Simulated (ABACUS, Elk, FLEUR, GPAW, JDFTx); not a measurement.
## Equation of state of CdF2 under PBEsol

It takes space group Fm-3m (No. 225, cubic). The conventional cell has a = 5.388 Å, b = 5.388 Å, c = 5.388 Å, α = 90.00°, β = 90.00°, γ = 90.00°. Cd (site symmetry m-3m) has 8 F at 2.33 Å as nearest neighbours. Around F (site symmetry -43m) lie 4 Cd at 2.33 Å.

The cell was scaled at fixed shape and fractions and run with ABACUS, PseudoDojo NC SR 0.4.1 PBEsol standard, plane waves, cutoff 1401 eV; PBEsol, k mesh 9 × 9 × 9 on the cell of 3 atoms, fermi-dirac occupations of 0.05 eV, no spin polarisation, no spin-orbit coupling. Energies are those that the program minimises, any entropy of the smearing included.

```csv
V (Å³/atom),energy over the lowest row (meV/atom)
12.2526,16.168
12.5133,?
12.7740,1.311
13.0347,0.000
13.2954,2.173
13.5561,7.442
13.8168,15.461
```

Q: Fit the third-order Birch-Murnaghan form, give V0, B0 and B′, and predict the energy left open.

A: With y = (V0/V)^(2/3), E = E0 + (9 V0 B0/16) [(y - 1)³ B′ + (y - 1)² (6 - 4y)]. Least squares through the rows shown give V0 = 12.9976 Å³/atom, E0 = -0.035 meV, B0 = 108.4 GPa (1 eV/Å³ = 160.218 GPa) and B′ = 4.86, with a largest miss of 0.009 meV. At V = 12.5133 the form with these constants gives 6.540 meV; the run gave 6.537 meV an atom. Other set-ups at this level, from all their volumes (Å³/atom, GPa): Elk, all-electron APW+lo, large basis: V0 13.002, B0 108.3; FLEUR, all-electron, FLAPW: V0 12.999, B0 108.3; GPAW, PAW data sets generated for this functional: V0 12.972, B0 109.7; JDFTx, PseudoDojo-SR-PBEsol-0.4.1-standard with smoothed tails: V0 12.993, B0 108.6.

Wall time of the runs with 3 atoms in the input, where recorded: PBEsol equation of state in GPAW, 3.1 min on one thread of Arm Neoverse V2. The hosts were shared with other jobs.
